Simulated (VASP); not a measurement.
A run of VASP 6.6.1 is set up as follows.

The input INCAR:

```
SYSTEM = BaO
ALGO     = Normal         ! electronic algorithm
EDIFF    = 1E-6           ! SCF threshold, eV
ENCUT    = 520            ! plane-wave cutoff, eV
GGA      = PE             ! functional
ISIF     = 2              ! what is computed and relaxed
ISMEAR   = 0              ! smearing method
LASPH    = .TRUE.         ! aspherical terms in the spheres
LCHARG   = .FALSE.        ! write CHGCAR
LREAL    = .FALSE.        ! projectors in reciprocal space
LWAVE    = .FALSE.        ! write WAVECAR
NBANDS   = 24             ! bands
NELM     = 60             ! most SCF steps
PREC     = Accurate       ! precision mode
SIGMA    = 0.02           ! smearing width, eV
```

File KPOINTS:

```
k-points
0
G
  9 9 4
  0 0 0
```

File POSCAR:

```
BaO
1.0
    3.8127358890      0.0000000000      0.0000000000
   -1.9063679445      3.3019261378      0.0000000000
    0.0000000000      0.0000000000      6.6432553984
Ba O
2 2
Direct
    0.3333333333      0.6666666667      0.2500000000
    0.6666666667      0.3333333333      0.7500000000
    0.0000000000      0.0000000000      0.5000000000
    0.0000000000      0.0000000000      0.0000000000
```

Potentials or basis: VASP PAW PBE potentials, release 64 (Ba_sv, O).

Run with:

```console
$ cat potpaw_PBE.64/Ba_sv/POTCAR potpaw_PBE.64/O/POTCAR > POTCAR
$ mpirun -np 1 vasp_std > vasp.out
```

Question: Estimate the band gap on the k mesh.

Answer: 2.42 eV, indirect (least direct gap 2.50 eV).

Question: Predict the pressure.

Answer: 1.7 GPa.

Stress tensor (GPa, compression positive):
```
1.74 0.00 0.00
0.00 1.74 0.00
0.00 0.00 1.62
```

Caveat: spin-orbit coupling is left out, which moves the levels of the heavy elements; an odd mesh through Γ misses points on the zone boundary, where band edges often lie. Expect the measured gap to be larger: semilocal functionals such as PBE lack the derivative discontinuity.

Time and hardware: the PBE single point behind this (4 atoms in its input) took 55 s on one MPI rank of Intel Xeon Platinum 8259CL (Skylake/Cascade Lake). The host was shared with other jobs, which can slow a run.
